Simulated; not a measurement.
**LaP under changes of volume**

One of the cells (27.339 Å³/atom); the others are scaled copies at fixed shape and fractional positions:

```
La P
1.0
     0.00000    3.01250    3.01250
     3.01250    0.00000    3.01250
     3.01250    3.01250    0.00000
La P
1 1
Cartesian
  0.0000 0.0000 0.0000
  3.0125 3.0125 3.0125
```

```yaml
Program: an electronic-structure code
Functional: PBE0
Potentials_or_basis: built-in PAW
Cutoff: "420 eV (not typed: the program's choice for these potentials)"
k_mesh: 6 × 6 × 6
Occupations: fermi-dirac, width 0.05 eV
Spin: no spin polarisation
```

```csv
volume (Å³/atom),energy over the lowest point (meV/atom),pressure (GPa),gap on the mesh (eV)
25.699,39.97,6.9,0.46
26.245,20.24,4.7,0.53
26.792,7.43,2.8,0.60
27.339,0.88,1.1,0.66
27.886,0.00,-0.5,0.72
28.432,4.24,-1.9,0.77
28.979,?,?,?
```

What does the run at 28.979 Å³/atom give?

Energy over the lowest point 13.13 meV/atom; pressure -3.2 GPa; gap on the mesh 0.82 eV.

Worked out: A Birch-Murnaghan fit of order 3 (a polynomial in V^(-2/3)) to the other rows has its minimum at 27.70 Å³/atom with B0 = V·E''(V) = 79 GPa and B' = 4.1. It gives 13.11 meV/atom at 28.979 Å³/atom, against the run's 13.13, and -dE/dV = -3.2 GPa, against -3.2. A straight line through the other rows of the gap, of slope 3.08 eV per unit of ln V, extrapolates to 0.84 eV, against the run's 0.82.

Energies are extrapolated to zero smearing.

Caveats: the magnetic or orbital state may not be the lowest; spin-orbit coupling is left out, which moves the levels of the heavy elements; the PAW data sets come from PBE, with cores solved anew for the run's functional, which leaves a small shift of forces and pressure; the thresholds are loose for stress.

A mesh can miss the band edges.

Timing: 7 timed runs behind this (PBE0 single point; inputs of 2 atoms) took 24 to 78 s of wall time each (median 42 s), on one NVIDIA H100 GPU, with 2 threads of AMD EPYC 7R13 (Zen 3). The hosts were shared, so the times are rough. The program was a development build.
